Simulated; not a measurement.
## Br: the effect of functional

Br:

```xyz
4
Lattice="3.3632 -2.3226 0.0000 3.3632 2.3226 0.0000 0.0000 0.0000 8.7023" Properties=species:S:1:pos:R:3 pbc="T T T"
Br    3.3632    0.6266    3.3948
Br    3.3632    1.6959    7.7459
Br    3.3632   -0.6266    5.3075
Br    3.3632   -1.6959    0.9564
```

Alike in all runs:

| Item | Value |
| --- | --- |
| Program | unnamed code |
| Task | band structure |
| Potentials or basis | all-electron LAPW, scalar-relativistic |
| Cutoff | 319 eV (chosen from the basis error) |
| Basis error allowed | 0.002 eV/atom |
| k mesh | 7 × 7 × 3 |
| Occupations | fermi-dirac, width 0.05 eV |
| Spin | no spin polarisation |

| functional | gap on the mesh (eV) | pressure (GPa) | largest force (eV/Å) |
| --- | --- | --- | --- |
| LDA | 1.76 | -1.2 | 0.69 |
| PBEsol | ? | ? | ? |
| r2SCAN | 2.23 | 0.7 | 0.59 |

**Question.** What does the run with functional PBEsol give?

**Answer.** gap on the mesh 1.85 eV; pressure 0.1 GPa; largest force 0.72 eV/Å.

A k mesh can miss the band edges.

Runs at the PBE level aren't shown here.

Wall-clock times with 4 atoms in the input: LDA band structure, 51 s; PBEsol band structure, 53 s; r2SCAN band structure, 55 s. They ran on 2 threads of Arm Neoverse V2. The times give a sense of scale, and aren't a controlled comparison. The hosts were shared with other jobs. The program was a development build.
